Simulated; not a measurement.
Crystal: Ti2O.

```
Ti O
1.0
     2.91479    0.00913   -0.01196
    -1.44949    2.47395   -0.01289
    -0.01930   -0.03517    4.81562
Ti O
2 1
Direct
  0.33333 0.66667 0.72126
  0.66667 0.33333 0.27874
  0.00000 0.00000 0.00000
```

The cell isn't the ideal one: cell strained at random at fixed volume.

| Property | Result |
| --- | --- |
| Program | unnamed code |
| Task | relaxation of the atoms |
| Functional | PBE-PBEsol |
| Potentials or basis | all-electron LAPW, inner shells corrected to Dirac's equation |
| Basis error allowed | 0.001 eV/atom |
| k mesh | 8 × 8 × 4 |
| Occupations | fermi-dirac, width 0.1 eV |
| Spin | collinear spin, ferrimagnetic start |
| Starting moments | [1.0, -0.5, 0.0] μB |

At the start: volume 11.60 Å³/atom.

Q: Where does the relaxation end?

A: Over 5 steps the energy falls by 10.5 meV/atom; space group C2/m (No. 12, to 0.05 Å); moment 0.00 μB per cell.

Step by step:
```csv
step,energy change (eV),largest force (eV/Å)
1,0.0000,0.8005
2,-0.0301,0.1463
3,-0.0314,0.0250
4,-0.0315,0.0080
5,-0.0315,0.0001
```

Final structure:
```
Ti O
1.0
     2.91479    0.00913   -0.01196
    -1.44949    2.47395   -0.01289
    -0.01930   -0.03517    4.81562
Ti O
2 1
Direct
  0.32968 0.66182 0.72948
  0.67032 0.33818 0.27052
  0.00000 0.00000 0.00000
```

Caveat: the starting moments weren't kept.

Cost: the PBE-PBEsol relaxation behind this (3 atoms in its input) took 4.7 min of wall time on 2 threads of Arm Neoverse V2, with a peak memory of 0.81 GiB. The command was `dft run input.yaml --threads 2 --pin off --max-ram 5120MiB --backend cpu --events-out ev --progress --plain --runs-dir out`. The host was shared, and the program was a development build.
